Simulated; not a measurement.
## Au: opening a crack plane

Au, Fm-3m, a = 4.158 Å. The program: PBE, PAW, 420 eV, Γ-centred 23×23×4 mesh on 6 atoms, Gaussian smearing 0.15 eV; no spin polarisation. One cut on (111) per cell of 6 atoms is opened rigidly by x, between planes of Au and Au that stand 2.40 Å apart; y is the energy per area (7.487 Å², 1 eV/Å² = 16.02 J/m²).

```tsv
x (Å)	y (J/m²)
0.00	0.000
0.50	?
1.00	0.936
2.00	1.340
3.00	1.418
6.00	1.435
```

**Question.** Fit the universal binding curve y = W[1 − (1 + x/l) e^(−x/l)] to the other rows, give the peak stress, and predict the missing value.

**Answer.** Least squares gives W = 1.43 J/m² and l = 0.449 Å. The stress dy/dx peaks at x = l with W/(e l) = 11.7 GPa, for rigid faces. At x = 0.50: x/l = 1.114, y = 0.437 J/m². The run gave 0.442 J/m², so the fit is 0.005 J/m² too low, within twice the rms miss on the fitted rows (0.003 J/m²).

Spin–orbit coupling is left out, which can shift energies with elements as heavy as these.

Cost: 6 runs of about 9.5 core-minutes in all, on Arm Neoverse V1 (shared hosts).